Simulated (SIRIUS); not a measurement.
Runs of SIRIUS 7.10.0 on Ti3AlC. It takes space group Pm-3m (No. 221, cubic). The conventional cell has a = 4.170 Å, b = 4.170 Å, c = 4.170 Å, α = 90.00°, β = 90.00°, γ = 90.00°. Ti (site symmetry 4/mmm) has 2 C at 2.08 Å as nearest neighbours. Al (site symmetry m-3m) has 12 Ti at 2.95 Å as nearest neighbours. C (site symmetry m-3m) has 6 Ti at 2.08 Å as nearest neighbours. The cell comes from a database or a generator and needn't be the stable form of this composition.

```tsv
level	libxc names	gap on the mesh (eV)	pressure (GPa)
RPBE	["XC_GGA_X_RPBE", "XC_GGA_C_PBE"]	none	(b)
BPBE	["XC_GGA_X_B88", "XC_GGA_C_PBE"]	none	1.1
HCTH407	["XC_GGA_XC_HCTH_407"]	none	-3.9
PW91	["XC_GGA_X_PW91", "XC_GGA_C_PW91"]	none	1.0
SG4	["XC_GGA_X_SG4", "XC_GGA_C_SG4"]	none	(a)
```

Alike in all rows: task single point; potentials or basis PseudoDojo 0.4.1 PBE standard (scalar relativistic); no spin polarisation; cell as given; k mesh 5 × 5 × 5; cutoff (eV) 1152; smearing fermi-dirac 0.05 eV.

**Question.** Fill in the values left out.

**Answer.** (a) -2.9; (b) 3.5.

Caveats: the potentials were made for another functional, which shifts forces and pressure; the potentials were made for a functional far from this one (some runs).

A gap of «none» marks a metal or a gap under the smearing width.

Runs at the PBE level aren't shown here.

Wall time of the runs with 5 atoms in the input: RPBE single point, 67 s; SG4 single point, 67 s; PW91 single point, 69 s; BPBE single point, 76 s; HCTH407 single point, 77 s. They ran on one thread of Arm Neoverse V2. Each time covers all that its run computed. The hosts were shared with other jobs.
